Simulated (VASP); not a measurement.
AlAs, 2 atoms in the cell. The structure is tetragonal, space group I-4m2 (No. 119). The conventional cell has a = 3.803 Å, b = 3.803 Å, c = 5.661 Å, α = 90.00°, β = 90.00°, γ = 90.00°. Around Al (site symmetry -4m2) lie 4 As at 2.37 Å. Around As (site symmetry -4m2) lie 4 Al at 2.37 Å.  The cell isn't the ideal one: strain -0.050 along x and y, +0.000 along z, atoms carried along.

| Quantity | Value |
| --- | --- |
| Program | VASP 6.6.1 |
| Task | single point |
| Functional | PBEsol |
| Potentials or basis | VASP PAW PBE potentials, release 64 (Al, As) |
| Cutoff | 520 eV |
| k mesh | 8 × 8 × 8 |
| Occupations | gaussian, width 0.05 eV |
| Spin | no spin polarisation |
| Dipole correction | no |
| Further INCAR settings | ALGO = Fast; EDIFF = 1e-06; NBANDS = 11 |

Potentials or basis: VASP PAW PBE potentials, release 64 (Al, As).

The run is started by

```sh
$ cat potpaw_PBE.64/Al/POTCAR potpaw_PBE.64/As/POTCAR > POTCAR
$ mpirun -np 1 vasp_std > vasp.out
```

Hardware: 1 thread of Intel(R) Xeon(R) Platinum 8559C (Emerald Rapids), on a shared host.

Problem. Estimate the wall time of this run.

Solution. Wall time 15 s on 1 thread of Intel(R) Xeon(R) Platinum 8559C (Emerald Rapids), on a shared host, peak memory 0.17 GiB. Counts: scf iterations 12, k points 59.
